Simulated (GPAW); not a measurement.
Runs of GPAW 26.7.0 on Sr3SnO. It takes space group Pm-3m (No. 221, cubic). Conventional cell: a = 5.120 Å, b = 5.120 Å, c = 5.120 Å, α = 90.00°, β = 90.00°, γ = 90.00°. Sn (site symmetry m-3m) has 12 Sr at 3.62 Å as nearest neighbours. Sr (site symmetry 4/mmm) has 2 O at 2.56 Å as nearest neighbours. O (site symmetry m-3m) has 6 Sr at 2.56 Å as nearest neighbours. 

```tsv
level	potentials or basis	eigensolver	data set	V0 of scaled cells (Å³/atom)	B0 (GPa)
BLYP+D3(BJ)	PAW data sets generated in the run's folder for this functional, pw	davidson	-	(b)	50
PBE	JTH PAW 2.0, PBE, pw	-	O jth, Sn jth, Sr jth	(a)	44
AM05+D4	PAW data sets generated in the run's folder for this functional, pw	-	-	26.41	49
LDA	the program's PAW data sets (release 1.2.1) made for this functional, pw	-	-	25.51	(c)
```

Alike in all rows: task equation of state; no spin polarisation; cell as given; k mesh 4 × 4 × 4; cutoff (eV) 800; smearing fermi-dirac 0.05 eV.

Task: Estimate the missing entries.

Result: (a) 27.65; (b) 26.38; (c) 55.

Caveats: the program truncates these outside data sets (some runs).

Wall-clock times with 5 atoms in the input: BLYP+D3(BJ) equation of state, 6.1 min; LDA equation of state, 6.8 min; AM05+D4 equation of state, 7.2 min; PBE equation of state, 7.6 min. They ran on one thread of Arm Neoverse V1. This isn't a like-for-like benchmark. The hosts were shared, so the times are rough.
